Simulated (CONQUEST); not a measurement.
AlN:

```
Al N
1.0
     3.08863    0.00000    0.00000
     0.00000    3.08863    0.00000
     0.00000    0.00000    4.36799
Al N
2 2
Direct
  0.00000 0.00000 0.00000
  0.50000 0.50000 0.50000
  0.00000 0.50000 0.75000
  0.50000 0.00000 0.25000
```

Measurements of this composition are mostly on another form, of space group No. 186.

- Program: CONQUEST 1.3
- Task: single point
- Functional: PBE
- Potentials or basis: PseudoDojo NC PBE, DZP, grid cutoff 150 Ha
- k mesh: 9 × 9 × 6
- Occupations: fermi-dirac, width 0.05 eV
- Spin: no spin polarisation

On this cell: pressure 7.1 GPa; largest force zero by symmetry; band gap on the k mesh 3.26 eV.

The same run follows on a disturbed copy (atoms moved at random, drawn with an rms of 0.05 Å):

```
Al N
1.0
     3.08863    0.00000    0.00000
     0.00000    3.08863    0.00000
     0.00000    0.00000    4.36799
Al N
2 2
Direct
  0.00846 0.00316 0.99719
  0.50846 0.50316 0.49719
  0.49390 0.99580 0.25200
  0.99390 0.49580 0.75200
```

Task: What changes?

Result: The energy moves by +10.6 meV/atom; pressure 7.5 GPa; largest force 0.776 eV/Å; band gap on the k mesh 3.11 eV.

Forces on the atoms (eV/Å):
```
Al  -0.623 -0.371  0.275
Al  -0.623 -0.371  0.275
N    0.605  0.351 -0.275
N    0.605  0.351 -0.275
```

The forces don't sum to zero, so they hold noise of the program's grid.

Caveats: the box holds several primitive cells, so bands are folded and the points are those of the box's own zone; an odd mesh through Γ misses points on the zone boundary, where band edges often lie; the basis of atomic orbitals isn't converged, which shifts pressures, moduli and gaps; the run breaks the cell's symmetry a little (some runs).

Cost: of two timed runs behind this (PBE single point), the shorter needed 67 s of wall time and the longer 1.8 min, on one thread of AMD EPYC 9R45 (Zen 5) or Intel Xeon Platinum 8488C (Sapphire Rapids). Launch command: `Conquest`. The hosts were shared with other jobs.
